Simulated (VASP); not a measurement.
TaAgO3:

```xyz
10
Lattice="2.7641 1.5958 4.5720 -2.7641 1.5958 4.5720 0.0000 -3.1917 4.5720" Properties=species:S:1:pos:R:3 pbc="T T T"
Ta    0.0000    0.0000    0.0000
Ta    0.0000    0.0000    6.8580
Ag    0.0000    0.0000    3.4180
Ag    0.0000    0.0000   10.2760
O     0.3038    1.6423    8.0147
O    -1.5741   -0.5581    8.0147
O     1.2704   -1.0842    8.0147
O     1.4937    0.5116    5.7287
O    -0.3038   -1.5494    5.7287
O    -1.1899    1.0378    5.7287
```

| Quantity | Value |
| --- | --- |
| Program | VASP 6.6.1 |
| Task | relaxation of cell and atoms |
| Functional | LDA |
| Potentials or basis | VASP PAW LDA potentials, release 64 (Ta_pv, Ag, O) |
| Cutoff | 600 eV |
| k mesh | 6 × 6 × 6 |
| Occupations | gaussian, width 0.03 eV |
| Spin | no spin polarisation |

At the start: pressure -4.7 GPa; volume 12.10 Å³/atom.

Problem. Where does the relaxation end?

Solution. Over 23 steps the energy falls by 28.1 meV/atom and the volume is 11.64 Å³/atom (-3.8 %); space group R-3c (No. 167, to 0.05 Å).

Step by step:
| step | energy change (eV) | largest force (eV/Å) | pressure (GPa) | volume (Å³) |
| --- | --- | --- | --- | --- |
| 1 | 0.0000 | 0.7757 | -4.69 | 121.00 |
| 2 | -0.1066 | 0.4257 | 6.88 | 114.90 |
| 3 | -0.1342 | 0.5066 | 2.94 | 116.71 |
| 4 | -0.1929 | 0.3333 | -0.18 | 117.91 |
| 5 | -0.1939 | 0.3018 | 0.08 | 117.77 |
| 6 | -0.2175 | 0.2346 | -0.97 | 118.03 |
| 7 | -0.2442 | 0.0856 | -3.75 | 118.78 |
| 8 | -0.2523 | 0.0877 | -3.37 | 118.48 |
| 9 | -0.2692 | 0.1071 | -2.06 | 117.60 |
| 10 | -0.2657 | 0.1937 | 0.76 | 115.85 |
| 11 | -0.2743 | 0.1361 | -0.94 | 116.87 |
| 12 | -0.2743 | 0.1386 | -0.84 | 116.82 |
| 13 | -0.2763 | 0.1175 | -0.58 | 116.72 |
| 14 | -0.2794 | 0.0601 | 0.13 | 116.41 |
| 15 | -0.2795 | 0.0504 | 0.37 | 116.33 |
| 16 | -0.2800 | 0.0372 | 0.11 | 116.43 |
| 17 | -0.2803 | 0.0270 | -0.13 | 116.55 |
| 18 | -0.2804 | 0.0258 | -0.06 | 116.51 |
| 19 | -0.2807 | 0.0242 | 0.12 | 116.38 |
| 20 | -0.2807 | 0.0242 | 0.22 | 116.33 |
| 21 | -0.2808 | 0.0198 | 0.11 | 116.36 |
| 22 | -0.2809 | 0.0135 | -0.04 | 116.41 |
| 23 | -0.2810 | 0.0099 | -0.01 | 116.40 |

Final structure:
```
Ta Ag O
1.0
     2.71019    1.56473    4.57474
    -2.71019    1.56473    4.57474
     0.00000   -3.12946    4.57474
Ta Ag O
2 2 6
Direct
  0.00065 0.00065 0.00065
  0.50065 0.50065 0.50065
  0.25009 0.25009 0.25009
  0.75009 0.75009 0.75009
  0.82570 0.67528 0.25049
  0.25049 0.82570 0.67528
  0.67528 0.25049 0.82570
  0.75049 0.17528 0.32570
  0.17528 0.32570 0.75049
  0.32570 0.75049 0.17528
```

Cost: the LDA cell relaxation behind this (10 atoms in its input) took 16 min of wall time on 4 MPI ranks of Intel Xeon Platinum 8488C (Sapphire Rapids). Command: `mpirun -np 4 vasp_std > vasp.out`. The host was shared with other jobs.
